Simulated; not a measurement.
# MnRh under pressure: fit and missing row

MnRh, Pm-3m, a = 2.988 Å. The structure is a COD entry; whether it is the stable form wasn't checked. The program: PBEsol, PAW, 420 eV, Γ-centred 14×14×14 mesh on 2 atoms, Gaussian smearing 0.10 eV; collinear spin, largest moment 3.4 μB. Cell and atoms are relaxed at each pressure, and no other structure is tried, so the rows at high pressure may lie past a change of phase.

```
V (Å³/atom) P (GPa)
     11.601    40.00
          ?    20.00
     12.767     9.94
     13.030     4.98
     13.206     1.99
     13.334    -0.02
     13.467    -2.00
```

Take V0 = 13.334 Å³/atom, count pressures from its P0 = -0.02 GPa, fit the third-order Birch–Murnaghan form to the other rows, and predict the missing volume.

With the Eulerian strain f = ½[(V0/V)^(2/3) − 1] and y = (P − P0)/[3f(1 + 2f)^(5/2)], the form is the line y = B0 + 1.5 B0 (B0′ − 4) f. Rows (f, y): 0.04863, 217.5; 0.01470, 210.1; 0.00775, 206.9; 0.00323, 204.1; -0.00330, 203.3. Means f = 0.01420, y = 208.38; Σ(Δf)² = 0.001654, ΣΔfΔy = 0.4603; the slope is their ratio. y = 204.4 + 278.3 f GPa, so B0 = 204.4 GPa and B0′ = 4 + 2 × (278.3)/(3 × 204.4) = 4.91. P = 20.00 GPa is met at f = 0.02752 (y = 212.06), so V = V0 (1 + 2f)^(−3/2) = 12.304 Å³/atom. The run gave 12.311 Å³/atom, so the fit is 0.007 Å³/atom too low, a small miss on the scale of the series. With a term in f² added B0′ becomes 5.34, so this figure hangs on the form.

Only parallel moments were tried here. The moments are parallel here; the real alloy orders antiferromagnetically, with another cell and stiffness.

Timing: 7 of the runs behind this (inputs of 2 atoms) took 26 to 40 s of wall time each (median 31 s), on one thread of Arm Neoverse V2 (where recorded). For example: PBEsol cell relaxation, 27 s. Some hosts were shared, and the program was a development build.
